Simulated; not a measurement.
# WN (001): surface energy and levels, part 2 of 2

The task, for WN: relax the bulk, then cut the (001) surface, relax it and get its surface energy and levels.

DFT PBEsol, scalar-relativistic, plane waves, PAW.

### 6 Single point on the unrelaxed (001) slab

A dipole layer in the vacuum cancels the field that periodic copies would set up if the slab's two faces differ.

File input.yaml:

```yaml
crystal:
  lattice:
    - [2.843603764, 0.0, 0.0]
    - [-1.421801882, 2.4626330979, 0.0]
    - [0.0, 0.0, 25.0559674836]
  atoms:
    - { symbol: W, position: [0.3333333333, 0.6666666667, 0.2993298904] }
    - { symbol: "N", position: [0.0, 0.0, 0.3566642074] }
    - { symbol: W, position: [0.3333333333, 0.6666666667, 0.4139985244] }
    - { symbol: "N", position: [0.0, 0.0, 0.4713328415] }
    - { symbol: W, position: [0.3333333333, 0.6666666667, 0.5286671585] }
    - { symbol: "N", position: [0.0, 0.0, 0.5860014756] }
    - { symbol: W, position: [0.3333333333, 0.6666666667, 0.6433357926] }
    - { symbol: "N", position: [0.0, 0.0, 0.7006701096] }
basis:
  ecutwfc: 420
kpoints:
  mp_grid: { grid: [12, 12, 1] }
hamiltonian:
  xc: pbesol
scf:
  occupations: { method: gaussian, width: 0.1 }
output:
  forces: true
  stress: true
  eigenvalues: true
efield:
  axis: 3
  dipole_correction: true
```

Output (excerpt; [...] marks lines left out):

```text
Warning: RAYON_NUM_THREADS=1 ignored (pool sized by the plan → 1); use --threads N
[...]
Pseudopotentials: kind: paw
Pseudopotential: W, paw, valence charge 14, recommended cutoff 420 eV (normal), W.paw
Pseudopotential: N, paw, valence charge 5, recommended cutoff 420 eV (normal), N.paw
Functional definition: PBEsol
[...]
Crystal: 8 atoms, lattice volume = 175.461 Å³
Basis set: ecut = 420 eV, 3455 PW (Γ), exchange–correlation on 40×40×360 points (8 copies of the dense FFT grid, shifted against one another)
Bands: 46, of which v1, the nominal top of the filled ones, is band 38 counted from 1 (37 counted from 0)
Symmetry: 6 space group operations
Space group: P3m1 (ITA 156), of the structure as read, at distance tolerance 5.6e-5 Å
k-points: 19 of 144 (time reversal used)
[...]
Fermi energy:    6.653265 eV
Dipole field:    D = -0.107593 V/Å  (p = -0.104328 e·Å, saw-weighted, corrected)
Work function:   Φ+ = 8.0613 eV   Φ− = 5.3654 eV
Levels:          The Fermi level and band energies are counted from a zero that moves with the ramp; work functions are not
[...]
--- Forces (eV/Å), atoms counted from 1 ---
  atom   1  W      0.00000000     0.00000000     0.57958593
  atom   2  N      0.00000000     0.00000000    -0.04956285
  atom   3  W      0.00000000     0.00000000    -0.43019939
  atom   4  N      0.00000000     0.00000000     0.09545993
  atom   5  W      0.00000000     0.00000000     0.50389964
  atom   6  N      0.00000000     0.00000000    -0.64294290
  atom   7  W      0.00000000     0.00000000     4.94150544
  atom   8  N      0.00000000     0.00000000    -4.99773827
[...]
--- Stress (GPa, compression-positive) ---
       -3.142716       0.000000       0.000000
        0.000000      -3.142716       0.000000
        0.000000       0.000000      -9.390354
  P = ⅓ Tr σ = -5.2253 GPa (-52.253 kbar)
--- Band table (eV; the first three rows and the last of 19) ---
[...]
```

Wall time 17 s (1 thread of an Arm CPU, shared host); peak memory 0.41 GiB.

Read from this run: work function 8.06 eV (top face), 5.37 eV (bottom face); dipole along +c -0.104 e·Å per cell.

### 7 All atoms of the slab relaxed

input.yaml: that of step 6 with these lines changed.

```diff
@@ -24,4 +24,7 @@
   forces: true
-  stress: true
   eigenvalues: true
+relax:
+  adjacent_minimum: "off"
+  f_tol: 0.02
+  max_steps: 60
 efield:
```

Output:

```text
Warning: RAYON_NUM_THREADS=1 ignored (pool sized by the plan → 1); use --threads N
Engine: dft, aarch64-unknown-linux-gnu
Pseudopotentials: kind: paw
Pseudopotential: W, paw, valence charge 14, recommended cutoff 420 eV (normal), W.paw
Pseudopotential: N, paw, valence charge 5, recommended cutoff 420 eV (normal), N.paw
Functional definition: PBEsol
  exchange = pbesol_x
  correlation = pbesol_c
Crystal: 8 atoms, lattice volume = 175.461 Å³
Basis set: ecut = 420 eV, 3455 PW (Γ), exchange–correlation on 40×40×360 points (8 copies of the dense FFT grid, shifted against one another)
Bands: 46, of which v1, the nominal top of the filled ones, is band 38 counted from 1 (37 counted from 0)
Symmetry: 6 space group operations
Space group: P3m1 (ITA 156), of the structure as read, at distance tolerance 5.6e-5 Å
k-points: 19 of 144 (time reversal used)
Non-local potential: W, projectors of the file, l = 0: 3, l = 1: 2, l = 2: 2, l = 3: 1
Non-local potential: N, projectors of the file, l = 0: 2, l = 1: 2, l = 2: 1
PAW form: soft (Blöchl's): semilocal exchange-correlation on the pseudo side does not see the compensation charge
PAW frozen core: W, regenerated for the run's functional, and the local potential with it (the file was generated under x = pbe(κ = 0.804, μ = 0.2195149727645171), c = pbe(β = 0.06672455060314922))
PAW frozen core: N, regenerated for the run's functional, and the local potential with it (the file was generated under x = pbe(κ = 0.804, μ = 0.2195149727645171), c = pbe(β = 0.06672455060314922))
PAW one-centre angular grid: W, 590 points (default); XC on 64 Gauss nodes
PAW one-centre angular grid: N, 110 points (default); XC on 64 Gauss nodes
Initial density: superposition of atomic densities (neutral atoms: chi_scale 0, normalization atom), corrected by the library's trained network
Initial wavefunctions: pseudopotential atomic-orbital guess
Functional: x = pbesol(κ = 0.804, μ = 0.12345679012345678), c = pbesol(β = 0.046)
SCF iter   1: F=—  HF=-42540.060872 eV  |F-HF|=—  |Δ(HF+E_count)|=         —  Δρ=1.78e-2  dr2=1.84e0  ethr=1.77e-3  p=-0.078 e·Å  D=-8.05e-2 V/Å  ΔV_dip=2.02 eV  dr2_dipole=3.36e-1  V_vac-E_F(+/−)=7.97/5.94 eV  ⟨swp⟩=8.4  Hψ=4500  notcnv=0
efield: sawtooth ramp at fractional position 0.9500 (placed from the atoms, in the widest stretch of the axis that holds none; the zero of the levels goes with the place), width 0.1000; the density the first Hamiltonian is built on has a dipole p = -0.078 e·Å; the dipole correction subtracts the counter field D = -8.05e-2 V/Å, which shifts the + side's vacuum level by +2.02 eV against the − side's; the planar-averaged density in the ramp window peaks in size at 5.1e-4 e/Å³
preconditioner: auto → LDOS  [metal: Δε(μ)=0.072 eV  Ē_g=8.596 eV  σ=0.100 eV  W_gap=0.36  n_scr=18 (ndim 8)  ℏωp=18.6 eV  f_vac=0.471  D(μ)=3.61/eV (n_scr^D=14)  β→1.0]
SCF iter   2: F=—  HF=-42539.994031 eV  |F-HF|=—  |Δ(HF+E_count)|=   6.68e-2  Δρ=1.52e-2  dr2=7.18e-1  ethr=1.77e-3  p=-0.107 e·Å  D=-1.11e-1 V/Å  ΔV_dip=2.78 eV  dr2_dipole=8.67e-2  V_vac-E_F(+/−)=8.12/5.34 eV  ⟨swp⟩=3.2  Hψ=1642  notcnv=0  defer=28
SCF iter   3: F=—  HF=-42539.886849 eV  |F-HF|=—  |Δ(HF+E_count)|=   1.07e-1  Δρ=2.25e-3  dr2=2.10e-2  ethr=9.45e-4  p=-0.101 e·Å  D=-1.04e-1 V/Å  ΔV_dip=2.61 eV  dr2_dipole=4.12e-3  V_vac-E_F(+/−)=8.04/5.44 eV  ⟨swp⟩=3.2  Hψ=1579  notcnv=0  defer=27
SCF iter   4: F=—  HF=-42539.884244 eV  |F-HF|=—  |Δ(HF+E_count)|=   2.61e-3  Δρ=5.26e-4  dr2=1.00e-3  ethr=2.76e-5  p=-0.103 e·Å  D=-1.06e-1 V/Å  ΔV_dip=2.67 eV  dr2_dipole=1.05e-4  V_vac-E_F(+/−)=8.06/5.39 eV  ⟨swp⟩=2.8  Hψ=1603  notcnv=0  defer=28
SCF iter   5: F=—  HF=-42539.884363 eV  |F-HF|=—  |Δ(HF+E_count)|=   1.19e-4  Δρ=1.42e-4  dr2=3.53e-5  ethr=1.32e-6  p=-0.104 e·Å  D=-1.07e-1 V/Å  ΔV_dip=2.68 eV  dr2_dipole=3.77e-6  V_vac-E_F(+/−)=8.06/5.38 eV  ⟨swp⟩=3.1  Hψ=1518  notcnv=0  defer=28
SCF iter   6: F=—  HF=-42539.884397 eV  |F-HF|=—  |Δ(HF+E_count)|=   3.38e-5  Δρ=6.01e-5  dr2=1.31e-5  ethr=1.32e-8  p=-0.104 e·Å  D=-1.07e-1 V/Å  ΔV_dip=2.69 eV  dr2_dipole=2.25e-6  V_vac-E_F(+/−)=8.06/5.37 eV  ⟨swp⟩=17.2  Hψ=5464  notcnv=0
SCF iter   7: F=-42539.884399 eV  HF=-42539.884399 eV  |F-HF|=5.75e-7  |Δ(HF+E_count)|=   2.78e-6  Δρ=1.66e-5  dr2=1.25e-6  ethr=1.32e-8  p=-0.104 e·Å  D=-1.07e-1 V/Å  ΔV_dip=2.69 eV  dr2_dipole=8.35e-7  V_vac-E_F(+/−)=8.06/5.37 eV  ⟨swp⟩=7.8  Hψ=3584  notcnv=0
SCF 1 converged in 7 iterations: F = -42539.884399 eV  dr2 = 1.25e-6
relax step   1: F+E_penalty+E_count = -42539.88439871 eV  Δ(F+E_penalty+E_count) = +0.000e0 eV  max|allowed force component| = 4.998e0 eV/Å  Δτ_max = 0.0000 Å  (7 SCF iters, dr2 threshold 1.00e-5 eV, accepted)
[... 11 lines left out ...]
relax step   2: F+E_penalty+E_count = -42540.75427909 eV  Δ(F+E_penalty+E_count) = -8.699e-1 eV  max|allowed force component| = 9.681e-1 eV/Å  Δτ_max = 0.1961 Å  (5 SCF iters, dr2 threshold 1.00e-4 eV, accepted)
[... 9 lines left out ...]
relax step   3: F+E_penalty+E_count = -42540.79176909 eV  Δ(F+E_penalty+E_count) = -3.749e-2 eV  max|allowed force component| = 2.906e-1 eV/Å  Δτ_max = 0.1152 Å  (5 SCF iters, dr2 threshold 5.86e-5 eV, accepted)
[... 8 lines left out ...]
relax step   4: F+E_penalty+E_count = -42540.79601256 eV  Δ(F+E_penalty+E_count) = -4.243e-3 eV  max|allowed force component| = 3.922e-1 eV/Å  Δτ_max = 0.0261 Å  (5 SCF iters, dr2 threshold 5.28e-6 eV, accepted)
[... 8 lines left out ...]
relax step   5: F+E_penalty+E_count = -42540.80393723 eV  Δ(F+E_penalty+E_count) = -7.925e-3 eV  max|allowed force component| = 2.536e-2 eV/Å  Δτ_max = 0.0306 Å  (5 SCF iters, dr2 threshold 1.39e-5 eV, accepted)
[... 8 lines left out ...]
relax step   6: F+E_penalty+E_count = -42540.80396417 eV  Δ(F+E_penalty+E_count) = -2.693e-5 eV  max|allowed force component| = 6.430e-3 eV/Å  Δτ_max = 0.0016 Å  (5 SCF iters, accepted)
SCF converged after 5 iterations
Free energy (F): -42540.803964 eV
Harris-Foulkes:  -42540.803964 eV  (|F-HF|=2.41e-9)
Internal energy: -42540.781909 eV  (E = F + TS)
E sigma→0 (E₀):  -42540.792937 eV
Entropy (-TS):   -0.022055 eV (-2.757 meV/atom)
Fermi energy:    7.045118 eV
Dipole field:    D = -0.065284 V/Å  (p = -0.063303 e·Å, saw-weighted, corrected)
Work function:   Φ+ = 6.9363 eV   Φ− = 5.3005 eV
Levels:          The Fermi level and band energies are counted from a zero that moves with the ramp; work functions are not
--- Per-component energies (eV) ---
  E_band       = -1337.113370
  E_kinetic    = 2333.231873
  E_local      = -97441.057253  (includes V_loc(G=0)·N_el)
  E_nonlocal   = 193.676641
  E_hartree    = 47712.339003
  E_xc         = -1300.885212
  E_vxc        = -1261.025841  (∫ρ·V_xc dr)
  E_paw        = -34233.757357  (= ΣΔE_a)
  E_vpaw       = -585.036089  (= ΣTr[D̂ρ^β])
  E_aug_tail   = 0.000137  (compensation charges beyond the density's cutoff)
  E_efield     = 0.002066  (sawtooth field / dipole correction)
  E_vefield    = -1.565504  (∫n·V_field dr)
  E_ewald      = 40194.668629
  E_core_change = 0.999564  (= ΣΔE_core)
  E_smearing   = -0.022055  (= −TS)
  E_closure    = 0.000000  (closes the sum)
  Σ components = -42540.803964   (vs F -42540.803964, Δ=0.00e0)
--- Forces (eV/Å), atoms counted from 1 ---
  atom   1  W     -0.00000000     0.00000000    -0.00072397
  atom   2  N      0.00000000     0.00000000     0.00328687
  atom   3  W      0.00000000     0.00000000    -0.00281089
  atom   4  N      0.00000000     0.00000000     0.00286718
  atom   5  W      0.00000000     0.00000000    -0.00643117
  atom   6  N     -0.00000000     0.00000000     0.00194545
  atom   7  W      0.00000000     0.00000000     0.00430455
  atom   8  N      0.00000000     0.00000000    -0.00245100
  max |Σ_I F_I| component: 1.30e-5 eV/Å
--- Band table (eV; the first three rows and the last of 19) ---
  k-point 0: bands = ["-68.7810", "-68.6494", "-67.8389", "-67.4900", "-33.5872", "-33.2209", "-32.5491", "-32.5491", "-32.3981", "-32.3981", "-32.3036", "-32.0465", "-31.6760", "-31.6760", "-31.1467", "-31.1467", "-12.3418", "-11.2644", "-10.3336", "-8.1367", "-3.5909", "-1.8628", "0.0079", "0.7950", "0.8701", "0.8701", "1.4127", "1.4127", "1.7036", "1.7036", "2.7241", "2.7241", "3.2163", "4.9911", "5.1494", "5.1494", "5.4230", "6.0549", "6.0549", "6.7799", "7.0724", "7.0724", "8.4130", "8.4799", "8.4799", "8.9567"]
[... 3 lines left out ...]
--- Relaxed structure (6 steps of the walk, 6 accepted, 0 SCFs on fresh bases) ---
  F+E_penalty+E_count = -42540.80396417 eV   max|allowed force component| = 6.430e-3 eV/Å
  atoms:
    - { symbol: W, position: [0.3333333333333333, 0.6666666666666666, 0.3034703734118053] }
    - { symbol: N, position: [-1.5407439555097887e-33, -2.7755575615628914e-17, 0.359206324896763] }
    - { symbol: W, position: [0.3333333333333333, 0.6666666666666666, 0.4152013633207169] }
    - { symbol: N, position: [0.0, -2.775557561562891e-17, 0.47290389898041396] }
    - { symbol: W, position: [0.3333333333333333, 0.6666666666666666, 0.5296344753889902] }
    - { symbol: N, position: [3.0814879110195774e-33, -2.7755575615628904e-17, 0.5846726681990003] }
    - { symbol: W, position: [0.3333333333333333, 0.6666666666666666, 0.6450737051891786] }
    - { symbol: N, position: [3.0814879110195774e-33, -2.7755575615628904e-17, 0.6898371906131311] }
```

Run time: 95 s. Hardware: 1 thread of an Arm CPU, shared host; peak memory 0.43 GiB.

Relaxation path:

```
step  energy from step 1 (eV/cell)  largest force component (eV/Å)
   1                        0.0000                          4.9979
   2                       -0.8699                          0.9681
   3                       -0.9074                          0.2906
   4                       -0.9116                          0.3922
   5                       -0.9195                          0.0254
   6                       -0.9196                          0.0064
```

Step 1 is the start.

Read from this run: work function 6.94 eV (top face), 5.30 eV (bottom face); dipole along +c -0.063 e·Å per cell.

Plane-averaged electrostatic potential energy of an electron across the slab, counted from the Fermi level:

z (Å), V (eV) and a bar:
```
     1.67       5.30 ############################
     2.23       5.30 ############################
     2.51       5.30 ############################
     3.06       5.30 ############################
     3.34       5.30 ############################
     3.90       5.29 ############################
     4.18       5.29 ############################
     4.73       5.24 ############################
     5.29       5.05 ############################
     5.57       4.79 ############################
     6.12       3.23 ##########################
     6.40       1.23 ########################
     6.96     -10.06 #############
     7.24     -17.78 ######
     7.80     -21.53 ##
     8.35     -10.22 #############
     8.63      -9.30 ##############
     9.19     -10.93 #############
     9.47      -9.36 ##############
    10.02     -19.51 ####
    10.30     -23.65 
    10.86     -17.88 ######
    11.41      -9.00 ##############
    11.69     -11.20 ############
    12.25      -9.55 ##############
    12.53     -11.09 ############
    13.08     -23.08 #
    13.36     -23.89 
    13.92     -13.10 ###########
    14.48     -10.99 #############
    14.76     -10.78 #############
    15.31      -7.84 ################
    15.59     -14.17 #########
    16.15     -23.41 
    16.43     -21.17 ###
    16.98     -12.90 ###########
    17.54      -5.21 ##################
    17.82       1.42 #########################
    18.37       6.32 #############################
    18.65       6.72 ##############################
    19.21       6.91 ##############################
    19.49       6.93 ##############################
    20.04       6.93 ##############################
    20.60       6.94 ##############################
    20.88       6.94 ##############################
    21.44       6.94 ##############################
    21.72       6.94 ##############################
    22.27       6.94 ##############################
    22.55       6.94 ##############################
    23.11       6.94 ##############################
```

### 8 Surface energy and levels of (001)

The surface energy is (E_slab − N·E_bulk) / 2A, with N = 8 atoms and A = 7.00 Å².

|  | as cut | relaxed |
| --- | --- | --- |
| surface energy, mean of both faces | 2.85 J/m² | 1.80 J/m² |
| work function | 8.06 eV (top face), 5.37 eV (bottom face) | 6.94 eV (top face), 5.30 eV (bottom face) |
| dipole along +c (e·Å/cell) | -0.104 | -0.063 |

How the layers moved (bottom to top):

| plane | atoms | spacing to the next, as cut (Å) | relaxed (Å) | change (%) | rumpling (Å) |
| --- | --- | --- | --- | --- | --- |
| 1 | W | 1.437 | 1.397 | -2.8 | 0.000 |
| 2 | N | 1.437 | 1.403 | -2.3 | 0.000 |
| 3 | W | 1.437 | 1.446 | +0.6 | 0.000 |
| 4 | N | 1.437 | 1.421 | -1.1 | 0.000 |
| 5 | W | 1.437 | 1.379 | -4.0 | 0.000 |
| 6 | N | 1.437 | 1.513 | +5.3 | 0.000 |
| 7 | W | 1.437 | 1.122 | -21.9 | 0.000 |
| 8 | N |  |  |  | 0.000 |

### 9 What came out

This closing draws on all 2 parts. Changes of volume or cell count from the first structure of part 1.

| quantity | value |
| --- | --- |
| bulk: relaxed cell | a = 2.844 Å, b = 2.844 Å, c = 2.873 Å, α = 90.00°, β = 90.00°, γ = 120.00° |
| bulk: space group (0.01 Å) | P-6m2 (No. 187) |
| bulk: volume | 10.06 Å³/atom |
| bulk: formation energy (elements from runs with the same settings, not shown) | -0.28 eV/atom |
| surface energy, (001), cut with N on top | 1.80 J/m² |
| work function, (001), cut with N on top | 6.94 eV (top face), 5.30 eV (bottom face) |

**Reading.** Relaxation lowered the bulk's volume by 1.7 %. The shape changed too: the edges of the input's cell moved by -1.6, -1.6, +1.5 %. On (001) the top spacing contracts by 21.9 %, and relaxation gains 1.051 J/m² a face. Spin-orbit coupling is left out for W. Spin polarisation is off in the runs that give these values; a magnetic solution could lie lower.
